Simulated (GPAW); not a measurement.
The system is Mn3Si.

```
Mn Si
1.0
     0.00000    2.86100    2.86100
     2.86100    0.00000    2.86100
     2.86100    2.86100    0.00000
Mn Si
3 1
Direct
  0.75000 0.75000 0.75000
  0.25000 0.25000 0.25000
  0.50000 0.50000 0.50000
  0.00000 0.00000 0.00000
```

* Program: GPAW 26.7.0
* Task: relaxation of cell and atoms
* Functional: PBEsol
* Dispersion: D3(BJ)+ATM
* Potentials or basis: PAW data sets generated in the run's folder for this functional
* Cutoff: 600 eV
* Basis: pw
* k mesh: 6 × 6 × 6
* Occupations: fermi-dirac, width 0.05 eV
* Spin: collinear spin, ferromagnetic start
* Starting moments: [4.0, 4.0, 4.0, 0.0] μB

At the start: pressure -18.5 GPa; volume 11.71 Å³/atom.

Question: How do energy, volume and symmetry change on relaxing?

Answer: Over 4 steps the energy falls by 65.0 meV/atom and the volume is 10.68 Å³/atom (-8.8 %); space group Fm-3m (No. 225, to 0.05 Å); moment 1.09 μB per cell.

The path:
| step | energy change (eV) | largest force (eV/Å) | pressure (GPa) | volume (Å³) |
| --- | --- | --- | --- | --- |
| 1 | 0.0000 | 0.0000 | -18.48 | 46.84 |
| 2 | -0.0722 | 0.0000 | -16.14 | 46.16 |
| 3 | -0.2557 | 0.0000 | 2.61 | 42.22 |
| 4 | -0.2600 | 0.0000 | -0.27 | 42.71 |

Final structure:
```
Mn Si
1.0
     0.00000    2.77433    2.77433
     2.77433    0.00000    2.77433
     2.77433    2.77433    0.00000
Mn Si
3 1
Direct
  0.75000 0.75000 0.75000
  0.25000 0.25000 0.25000
  0.50000 0.50000 0.50000
  0.00000 0.00000 0.00000
```

Caveat: each step starts from the last one's moments, so a moment once lost doesn't come back; the real-space grid changes only in steps as the cell moves; pairwise dispersion overbinds metals, which lowers pressure and volume.

Time and hardware: the GPAW run behind this (4 atoms in its input) took 11 min of wall time on one thread of Arm Neoverse V1. The host was shared with other jobs.
